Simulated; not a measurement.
# MnSe

Level of theory: DFT, PBE with spin–orbit coupling, two-component spinors; plane waves to 420 eV with PAW datasets, 12×12×12 k-mesh, Gaussian smearing of 0.05 eV. The datasets are the program's generated set soft_2.

```xyz
2
Lattice="0.0000 2.6908 2.6908 2.6908 0.0000 2.6908 2.6908 2.6908 0.0000" Properties=species:S:1:pos:R:3 pbc="T T T"
Mn    0.0000    0.0000    0.0000
Se    2.6908    2.6908    2.6908
```

The chain of runs began from a cell as deposited in COD, expanded in volume. Of that entry: the entry's cell lengths or inner coordinates differ somewhat from later room-temperature determinations.

Magnetic state: ferromagnetic, site spin moments Mn 3.94; Se 0.14 μB, along [001] (Cartesian), which lowers the symmetry.

The run above is the reference. The same cell was run again with other input settings; several of them aren't fit for production, so the rows show the settings' effect and aren't properties of the material.

```tsv
keys changed	outcome	ΔE (meV/atom)	P (GPa)	gap on the mesh (eV)	cell moment (μB)	largest force component (eV/Å)	SCF iterations	rough core-seconds	new warnings
none (reference)	converged	0.0	0.1	metal	4.61	0.000	–	–	–
hamiltonian.hubbard: {"sites": [{"species": "Mn", "l": "d", "u_eff": 6.0}], "double_counting": "amf"}; accuracy: "low"	converged	–	4.6	1.42	0.10	0.000	40	300	seeded moment not kept
scf.occupations.width: 0.05 → null; scf.occupations.method: "gaussian" → "tetrahedron"; basis.ecutrho_ratio: 4 → 6; hamiltonian.dispersion: "d3bj"	converged	–	-3.1	metal	4.67	0.000	12	80	band table not solved further; tetrahedron derivatives may miss energy slope
scf.eigensolver.kind: "davidson"; basis.precision: "f64"; hamiltonian.xc: "pbe" → "pbesol"	converged	–	-4.1	metal	4.59	0.000	12	90	–
scf.eigensolver.kind: "davidson"; basis.precision: "f64"; basis.ecutwfc: 420 → "800 eV"	converged	-2.6	0.1	metal	4.62	0.000	14	240	–
scf.eigensolver.kind: "davidson"	converged	0.0	0.1	metal	4.61	0.000	13	130	–
scf.convergence.dr2_threshold: 1e-08; scf.n_extra_bands: 32; scf.eigensolver.kind: "davidson"	converged	0.0	0.1	metal	4.61	0.000	15	170	–
```

ΔE is the energy with the smearing extrapolated to zero. It is left out where the change alters the Hamiltonian or the spin treatment. The varied runs start from atomic densities (corrected by the program's trained start where that serves), with the default search for lower states unless a row changes it, while the reference went on from a saved state, so a magnet may end in another state whatever the setting.

(1) What happens with these changes: hamiltonian.hubbard: {"sites": [{"species": "Mn", "l": "d", "u_eff": 4.0}], "double_counting": "fll"}?

Answer:

(1) outcome converged, P (GPa) 8.0, gap on the mesh (eV) 0.12, cell moment (μB) 5.00, largest force component (eV/Å) 0.000, SCF iterations 12, rough core-seconds 100.

The pair part of a dispersion correction pulls inward (a three-body part mostly pushes out), and in metals and ionic crystals with large ions it often overbinds.

1 further run (cut off, refused for memory, with changed atoms or starts, or in doubt) is left out.

At this volume the pressure is 0.06 GPa.

Of the reference: Site moments are of spin, integrated over Gaussian weights of 0.5 Å, which gives about a tenth less on f atoms than spheres do. Only parallel moments were tried, so the real magnetic order may be another. The relaxed cell is 6 % smaller in volume than the cell of this structure in the Crystallography Open Database (20.66 Å³/atom, 1994).

Hardware used for the timed runs behind this: 4 threads of Arm Neoverse V2. The hosts were shared with other jobs. The program was a development build.
